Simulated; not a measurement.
**How LaMg (Pm-3m) stiffens under pressure**

```
CELL_PARAMETERS angstrom
3.91072 0.00000 0.00000
0.00000 3.91072 0.00000
0.00000 0.00000 3.91072
ATOMIC_POSITIONS crystal
La 0.50000 0.50000 0.50000
Mg 0.00000 0.00000 0.00000
```

This is the zero-pressure cell. At each pressure cell and atoms are relaxed in this structure, and the constants are slopes of the stress at strains of ±0.005 with relaxed ions (the coefficients that govern stability under load). Level: PBEsol, PAW on the program's default frozen-core files (fitted under PBE), scalar-relativistic; k mesh 12×12×12, strains of ±0.005, Fermi-Dirac smearing of 0.080 eV, cutoff 420 eV. P is the pressure of the relaxed cell, less that of this one.

| P (GPa) | V/V₀ | C11 (GPa) | C12 (GPa) | C44 (GPa) |
| --- | --- | --- | --- | --- |
| 0.00 | 1.0000 | 47.7 | 30.8 | 39.3 |
| 0.99 | 0.9744 | 51.2 | 34.1 | 41.5 |
| 1.99 | 0.9511 | 54.6 | 37.4 | 43.7 |
| 3.96 | ? | ? | ? | ? |
| 6.98 | 0.8618 | 69.7 | 52.9 | 53.2 |
| 9.96 | 0.8217 | 78.0 | 61.7 | 58.2 |
| 14.98 | 0.7678 | 91.1 | 76.1 | 66.2 |

Task: Does the bulk modulus from the constants agree with the pressure-volume curve?

Result: A third-order Birch-Murnaghan fit to the volumes shown (F against f, f = [(V₀/V)^(2/3) − 1]/2) gives B₀ = 36.5 GPa and B′ = 3.4. Its −V dP/dV stands beside (C11 + 2C12)/3:

| P (GPa) | from P(V) | from the constants |
| --- | --- | --- |
| 0.00 | 36.5 | 36.4 |
| 0.99 | 39.8 | 39.8 |
| 1.99 | 43.1 | 43.1 |
| 6.98 | 58.5 | 58.5 |
| 9.96 | 67.2 | 67.1 |
| 14.98 | 81.1 | 81.1 |

Task: What are the pressure derivatives at zero pressure?

Result: Slopes at V₀ of quadratic fits in −ln(V/V₀) through the first four rows shown, divided by B₀: dC11/dP = 3.6, dC12/dP = 3.4, dC44/dP = 2.3. The mean slopes up to 2.0 GPa are 3.5, 3.3, 2.2; curvature and scatter of the constants part the two. The combination (dC11/dP + 2 dC12/dP)/3 = 3.4 stands against B′.

Task: Fill the row at 3.96 GPa.

Result: Cubic fits in −ln(V/V₀) through all rows shown give C11 = 60.9, C12 = 43.7, C44 = 47.6 GPa. Computed: V/V₀ = 0.9114, C11 (GPa) = 60.9, C12 (GPa) = 43.7, C44 (GPa) = 47.6.

Task: Does a shear stiffness soften?

Result: C44 goes from 39.3 to 66.2 GPa; (C11 − C12)/2 goes from 8.4 to 7.5 GPa, through a maximum of 8.6 near 4 GPa. (C11 − C12)/2 softens under pressure, though the lattice stays mechanically stable over this range.

Keep in mind: no other phase was computed; many crystals of this kind change structure within this range, and rows or crossings beyond such a change describe a metastable lattice; frozen-core PAW files fitted under PBE, their cores solved anew for the functional of the run; responses of metals move with mesh and smearing; phonons weren't checked at these pressures.

Wall time of the runs with 2 atoms in the input: PBEsol relaxation (7 runs), 9.4 to 21 s each; PBEsol elastic-constant run (7 runs), 34 to 52 s each. They ran on one thread of Arm Neoverse V2. Launch command: `dft run input.yaml --threads 1 --pin off --max-ram 3072MiB --backend cpu --events-out ev --progress --plain --runs-dir out`. Each time covers all that its run computed. The hosts were shared with other jobs. The program was a development build.
